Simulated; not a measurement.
Layered crystal of AlClO, relaxed:

```cif
data_structure
_symmetry_space_group_name_H-M 'P 1'
_symmetry_Int_Tables_number 1
_cell_length_a 3.1517
_cell_length_b 3.6359
_cell_length_c 7.8547
_cell_angle_alpha 90.000
_cell_angle_beta 90.000
_cell_angle_gamma 90.000
_cell_volume 90.01
loop_
_atom_site_label
_atom_site_type_symbol
_atom_site_fract_x
_atom_site_fract_y
_atom_site_fract_z
_atom_site_occupancy
Al1 Al 0.00000 0.50000 0.10568 1
Al2 Al 0.50000 0.00000 0.89432 1
Cl1 Cl 0.50000 0.50000 0.31932 1
Cl2 Cl 0.00000 0.00000 0.68068 1
O1 O 0.50000 0.50000 0.95003 1
O2 O 0.00000 0.00000 0.04997 1
```

The calculation used an electronic-structure code, DFT PBE+D3(BJ), scalar-relativistic, plane waves, PAW. Plane waves to 420 eV, a k mesh through Γ of 8×6×4 on the computed 6-atom cell and Gaussian smearing (0.02 eV); no spin polarisation.

Question: What does it cost to take out one layer and relax it free-standing?

Answer: 14.6 meV/Å² (28 meV/atom). The layer's area changes by 0.0 %. The gap on the mesh goes from 5.76 eV to 5.88 eV. The layer is isolated along c and computed on a 8×6×1 mesh.

Gaps are read on the k meshes alone.

Time and hardware: of two of the runs behind this (PBE+D3(BJ) cell relaxation; inputs of 6 atoms), the shorter needed 11 s of wall time and the longer 58 s, on 1 to 2 threads of Intel Xeon Platinum 8488C (Sapphire Rapids), where recorded. Some hosts were shared, so the times are rough. The program was a development build.
